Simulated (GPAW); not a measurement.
# SnSeS (P3m1) in GPAW: phonons with PBE

Aim: the phonons of SnSeS with PBE.

All numbers are computed with GPAW 26.7.0; they aren't measurements. Logs are shortened: lines on timing, memory, paths and dates and some standing lists are left out, and cuts for length are marked. The log counts tension as positive stress, the text compression.

## Step 1: The structure

Symmetry: P3m1, No. 156, trigonal system. Conventional cell: a = 3.760 Å, b = 3.760 Å, c = 6.364 Å, α = 90.00°, β = 90.00°, γ = 120.00°. Sn (site symmetry 3m) is surrounded by 3 S at 2.61 Å and 3 Se at 2.69 Å. Se (site symmetry 3m) is surrounded by 3 Sn at 2.69 Å. S (site symmetry 3m) has 3 Sn at 2.61 Å as nearest neighbours.

The cell comes from a database or a generator and needn't be the stable form of this composition.

## Step 2: Phonons, PBE

run.py

```python
import json
import numpy as np
from ase import Atoms
from ase.constraints import FixSymmetry
from ase.io import read, write
from ase.optimize import BFGS
from phonopy import Phonopy
from phonopy.structure.atoms import PhonopyAtoms
from gpaw import GPAW, PW

atoms = read('POSCAR')

calc = GPAW(mode=PW(510),
            xc='PBE',
            kpts={'size': (6, 6, 3), 'gamma': True},
            occupations={'name': 'fermi-dirac', 'width': 0.05},
            nbands=24,
            convergence={'density': 1e-06, 'eigenstates': 1e-09},
            maxiter=150,
            txt='gpaw.txt')
atoms.calc = calc
atoms.set_constraint(FixSymmetry(atoms))
BFGS(atoms, trajectory='relax.traj', logfile='-').run(fmax=0.005, steps=40)
atoms.set_constraint()
energy = atoms.get_potential_energy()
forces = atoms.get_forces()
stress = atoms.get_stress()
calc.write('gs.gpw')
write('result.traj', atoms)
print('Cell:', atoms.cell.cellpar().round(4))
print(atoms.get_scaled_positions().round(5))

def force_constants(scale):
    unit = PhonopyAtoms(symbols=atoms.get_chemical_symbols(), cell=atoms.cell[:] * scale**(1 / 3),
                        scaled_positions=atoms.get_scaled_positions())
    ph = Phonopy(unit, supercell_matrix=np.diag([1, 1, 1]), primitive_matrix=np.eye(3), symprec=1e-4)
    ph.generate_displacements(distance=0.01)
    forces = []
    for i, sc in enumerate(ph.supercells_with_displacements):
        a = Atoms(sc.symbols, cell=sc.cell, scaled_positions=sc.scaled_positions, pbc=True)
        c = GPAW(mode=PW(510),
                 xc='PBE',
                 kpts={'size': (6, 6, 3), 'gamma': True},
                 occupations={'name': 'fermi-dirac', 'width': 0.05},
                 nbands=24,
                 convergence={'density': 1e-06, 'eigenstates': 1e-09},
                 maxiter=150,
                 txt=f'disp-{scale:.3f}-{i:02d}.txt')
        a.calc = c
        f = a.get_forces()
        forces.append(f - f.mean(axis=0))
        print(f'displacement {i}: drift', f.mean(axis=0).round(5), flush=True)
    ph.forces = forces
    ph.produce_force_constants()
    ph.symmetrize_force_constants()
    return ph

qpoints = [[0.0, 0.0, 0.0]]
results = {}
for scale in [1.0]:
    ph = force_constants(scale)
    ph.run_qpoints(qpoints)
    nu = ph.qpoints.frequencies * 33.35641  # THz to cm^-1
    results[f'{scale:.3f}'] = nu.tolist()
    for qp, f in zip(qpoints, nu):
        print(scale, np.round(qp, 4), f.round(2))
json.dump(results, open('phonons.json', 'w'))
```

POSCAR

```
SnSeS
1.0
    3.7602027100      0.0000000000      0.0000000000
   -1.8801013550      3.2564310702      0.0000000000
    0.0000000000      0.0000000000      6.3640250100
Sn Se S
1 1 1
Direct
    0.3333333333      0.6666666667      0.0076460600
    0.0000000000      0.0000000000      0.7577104000
    0.6666666667      0.3333333333      0.2346445400
```

Potentials or basis: GPAW PAW data sets (gpaw-data 1.2.1), pw.

The run is started by

```sh
$ OMP_NUM_THREADS=1 python run.py
```

gpaw.txt:

```text
__  _  _
 | _ |_)|_||  |
 |__||  | ||/\| - 26.7.0

Input parameters:
  mode=PW(ecut=510.0),
  convergence={'density': 1e-06, 'eigenstates': 1e-09},
  kpts=MonkhorstPack(size=(6, 6, 3), gamma=True),
  maxiter=150,
  nbands=24,
  occupations=Occupations(name='fermi-dirac', width=0.05),
  xc=XC(name='PBE')

Diagonalizing LCAO Hamiltonian
Converting LCAO to pw mode

       Se

            S
        Sn
[... 8 lines left out ...]
Unit cell  # Å
| periodic |         x |        y |        z |  lengths |     angles |
|----------|-----------|----------|----------|----------|------------|
|      yes |  3.760203 | 0.000000 | 0.000000 | 3.760203 |  90.000000 |
|      yes | -1.880101 | 3.256431 | 0.000000 | 3.760203 |  90.000000 |
|      yes |  0.000000 | 0.000000 | 6.364025 | 6.364025 | 120.000000 |

Number of symmetries: 6
Symmetry operations  # r_c * U_cc + t_c -> r_c
|   | kind |            matrix            |
|---|------|------------------------------|
| 0 |  σ   |  1, 1, 0,  0,-1, 0,  0, 0, 1 |
| 1 |  E   |  1, 0, 0,  0, 1, 0,  0, 0, 1 |
| 2 |  C3  |  0, 1, 0, -1,-1, 0,  0, 0, 1 |
| 3 |  σ   |  0,-1, 0, -1, 0, 0,  0, 0, 1 |
| 4 |  σ   | -1, 0, 0,  1, 1, 0,  0, 0, 1 |
| 5 |  C3  | -1,-1, 0,  1, 0, 0,  0, 0, 1 |

BZ-sampling:
  Number of BZ points: 108
  Number of IBZ points: 17

  Monkhorst-Pack size: [6, 6, 3]
  Monkhorst-Pack shift: [0.08333333333333333, 0.08333333333333333, 0.0]

K-points  # in reciprocal-cell coordinates
|     |                                coordinates |     weight |
|-----|--------------------------------------------|------------|
|   0 | (  0.00000000,   0.00000000,   0.00000000) | 0.00925926 |
|   1 | (  0.00000000,   0.00000000,   0.33333333) | 0.01851852 |
|   2 | (  0.16666667,   0.00000000,  -0.33333333) | 0.05555556 |
|   3 | (  0.16666667,   0.00000000,   0.00000000) | 0.05555556 |
|   4 | (  0.16666667,   0.00000000,   0.33333333) | 0.05555556 |
|   5 | (  0.33333333,  -0.16666667,   0.00000000) | 0.05555556 |
|   6 | (  0.33333333,  -0.16666667,   0.33333333) | 0.11111111 |
|   7 | (  0.33333333,   0.00000000,  -0.33333333) | 0.05555556 |
|   8 | (  0.33333333,   0.00000000,   0.00000000) | 0.05555556 |
|   9 | (  0.33333333,   0.00000000,   0.33333333) | 0.05555556 |
| ... |                                            |            |
|  16 | (  0.50000000,   0.50000000,   0.33333333) | 0.05555556 |

Plane wave coefficients: 2057
Cutoff: 510.0 eV

Spin-components: 1 (collinear spins)
Bands:           24
Projectors:      16
Spin-degeneracy: 2
Datatype:        complex128

Parallelization:
  kpt:    1
  domain: 1
  band:   1

Density:
  Valence electrons: 26.0
  Components: 1
  Grid points: [20 20 35]
  Charge: 0.0  # |e|

Potential:
  Grid points: [20 20 35]

species:
  Sn:
    name:    Tin
    Z:       50.0
    valence: 14
    core:    36
    charge:  0.0  # [|e|]
    compensation charges:
      type: gauss
      rc: 0.38  # [Å]
      lmax: 2
    cutoffs:
      filter: 2.23  # [Å]
      core: 2.35  # [Å]
    projectors
    | kind |    occ | energy [eV] | rcut [Å] |
[... 32 lines left out ...]
    Using partial waves for Se as LCAO basis

  S:
    name:    Sulfur
    Z:       16.0
    valence: 6
    core:    10
    charge:  0.0  # [|e|]
    compensation charges:
      type: gauss
      rc: 0.24  # [Å]
      lmax: 2
    cutoffs:
      filter: 1.77  # [Å]
      core: 1.66  # [Å]
    projectors
    | kind |    occ | energy [eV] | rcut [Å] |
    |------|--------|-------------|----------|
    |   3s |  2.000 |     -17.254 |    0.974 |
    |   3p |  4.000 |      -7.008 |    0.979 |
    |    s |        |       9.957 |    0.974 |
    |    p |        |      20.203 |    0.979 |
    |    d |        |       0.000 |    0.900 |

    Using partial waves for S as LCAO basis

Reference energy: -244971.845335  # eV

eigensolver:
  PPCG
  Converge bands: occupied
  niter=2

density mixing:
  MSR1-Mixer
  Pratt-step length: 0.05
  Maximum mixing coefficient: 0.75
  Old densities: 10
  SVD Regularization: 0.005
  Good broyden scale: 1.0
  Trust region scale: 1.0
  Backstep threshold: 4.0
  History deletion threshold: 6.0
  Fourier metric: weight=20.0, sigma=0.015

occupation numbers:
  Fermi-Dirac:
    width: 0.0500  # eV

poisson solver:
  ecut: 4080.0  # eV

xc functional:
  name: PBE with 2 nearest neighbor stencil

convergence criteria:
- Maximum integral of absolute [dens]ity change: 1e-06 electrons / valence electron
- Maximum integral of absolute [eigenst]ate change: 1e-09 eV^2 / valence electron
- Maximum [total energy] change in last 3 cyles: 0.0005 eV / valence electron
maximum number of iterations: 150

SCF iterations
|iter     | |      energy | eigst |  dens |
|---------|-|-------------|-------|-------|
|iter:   1| |  -13.028140 | +0.04 |       |
|iter:   2| |  -12.950003 | -1.96 | -1.17 |
|iter:   3| |  -12.688324 | -1.80 | -1.21 |
|iter:   4| |  -12.675250 | -2.62 | -1.69 |
|iter:   5| |  -12.675449 | -3.95 | -2.12 |
|iter:   6| |  -12.675088c| -4.16 | -2.42 |
|iter:   7| |  -12.674992c| -5.20 | -3.02 |
|iter:   8| |  -12.675000c| -6.24 | -3.43 |
|iter:   9| |  -12.675001c| -7.26 | -4.01 |
|iter:  10| |  -12.675001c| -8.14 | -4.63 |
|iter:  11| |  -12.675001c| -9.49c| -5.49 |
|iter:  12| |  -12.675001c| -9.82c| -6.07c|

Converged in 12 steps
Energy contributions relative to reference atoms: (reference = -244971.845335)

Energy contributions:
  Kinetic:          22.560346
  Coulomb:         -20.803988
  Zero:             -0.018630
  External:          0.000000
  Xc:              -14.412725
  Entropy:          -0.000008
  Spinorbit:         0.000000
  ----------------------------
  Free energy:     -12.675005
  Extrapolated:    -12.675001
[... 123 lines left out ...]
Gap: 0.985 eV
Transition (v -> c):
  (s=0, k=1, n=12, [0.00, 0.00, 0.33]) -> (s=0, k=16, n=13, [0.50, 0.50, 0.33])
Direct/indirect transitions are different
Direct gap: 1.394 eV
Transition at: (s=0, k=0, n=12, [0.00, 0.00, 0.00])

Forces  # eV/Ang
|        x |        y |        z |
|----------|----------|----------|
|  0.00000 | -0.00000 |  0.01114 |  # Sn   0
|  0.00000 |  0.00000 | -0.18189 |  # Se   1
| -0.00000 |  0.00000 |  0.17067 |  # S    2

       Se
[... 120 lines left out ...]
SCF iterations
|iter     | |      energy | eigst |  dens |
|---------|-|-------------|-------|-------|
|iter:   1| |  -12.679184c| -5.95 |       |
|iter:   2| |  -12.679182c| -8.04 | -3.91 |
|iter:   3| |  -12.679180c| -7.36 | -4.00 |
|iter:   4| |  -12.679179c| -7.83 | -4.40 |
|iter:   5| |  -12.679179c| -8.24 | -4.73 |
|iter:   6| |  -12.679179c| -9.50c| -5.14 |
|iter:   7| |  -12.679179c| -9.37c| -5.59 |
|iter:   8| |  -12.679179c| -9.93c| -6.15c|

Converged in 8 steps
Energy contributions relative to reference atoms: (reference = -244971.845335)

Energy contributions:
  Kinetic:          20.969319
  Coulomb:         -19.517950
  Zero:             -0.014223
  External:          0.000000
  Xc:              -14.116316
  Entropy:          -0.000017
  Spinorbit:         0.000000
  ----------------------------
  Free energy:     -12.679188
  Extrapolated:    -12.679179
[... 121 lines left out ...]
Gap: 0.908 eV
Transition (v -> c):
  (s=0, k=1, n=12, [0.00, 0.00, 0.33]) -> (s=0, k=16, n=13, [0.50, 0.50, 0.33])
Direct/indirect transitions are different
Direct gap: 1.328 eV
Transition at: (s=0, k=0, n=12, [0.00, 0.00, 0.00])

Forces  # eV/Ang
|        x |        y |        z |
|----------|----------|----------|
|  0.00000 | -0.00000 | -0.00084 |  # Sn   0
|  0.00000 |  0.00000 |  0.00109 |  # Se   1
| -0.00000 |  0.00000 | -0.00034 |  # S    2

Stress tensor  # eV/Ang^3
|         x |         y |         z |
|-----------|-----------|-----------|
| -0.006155 |  0.000000 |  0.000000 |
|  0.000000 | -0.006155 | -0.000000 |
|  0.000000 | -0.000000 | -0.003300 |

# Writing to gs.gpw (mode='')
```

disp-1.000-00.txt:

```text
__  _  _
 | _ |_)|_||  |
 |__||  | ||/\| - 26.7.0

Input parameters:
  mode=PW(ecut=510.0),
  convergence={'density': 1e-06, 'eigenstates': 1e-09},
  kpts=MonkhorstPack(size=(6, 6, 3), gamma=True),
[... 241 lines left out ...]
|         19 |        13.292 |     0.000 |
|         20 |        13.720 |     0.000 |
|        ... |               |           |
|         23 |        15.206 |     0.000 |

Gap: 0.867 eV
Transition (v -> c):
  (s=0, k=1, n=12, [0.00, 0.00, 0.33]) -> (s=0, k=47, n=13, [0.50, 0.00, 0.33])
Direct/indirect transitions are different
Direct gap: 1.279 eV
Transition at: (s=0, k=0, n=12, [0.00, 0.00, 0.00])

Forces  # eV/Ang
|        x |        y |        z |
|----------|----------|----------|
| -0.02727 |  0.00002 | -0.13854 |  # Sn   0
|  0.01406 |  0.00011 |  0.07174 |  # Se   1
|  0.01318 | -0.00012 |  0.06674 |  # S    2
```

It took 6 min on 1 thread of Arm Neoverse V1, shared host; peak memory 0.48 GiB.

Results:

* Free energy: -12.6792 eV
* Pressure after relaxing: 0.8 GPa
* Band gap on the k mesh: 0.91 eV, indirect (least direct gap 1.33 eV)
* Highest phonon frequency at Γ, LO-TO splitting left out: 309 cm⁻¹

Final structure:
```
Sn Se S
1.0
     3.76020    0.00000    0.00000
    -1.88010    3.25643    0.00000
     0.00000    0.00000    6.36403
Sn Se S
1 1 1
Direct
  0.33333 0.66667 0.00771
  0.00000 0.00000 0.75447
  0.66667 0.33333 0.23782
```

Phonon frequencies in cm⁻¹ (negative: imaginary):
| q point | frequencies |
| --- | --- |
| (0.000, 0.000, 0.000) | 0 0 0 135 135 180 180 218 309 |

Caveat: the cutoff is short for stress and forces, so pressures can be off by a GPa or more; the LO-TO splitting is left out; spin-orbit coupling is left out, which moves the levels of the heavy elements; an odd mesh through Γ misses points on the zone boundary, where band edges often lie; this functional lacks dispersion, which binds the layers, so the pressure and a relaxed spacing across them are unreliable.
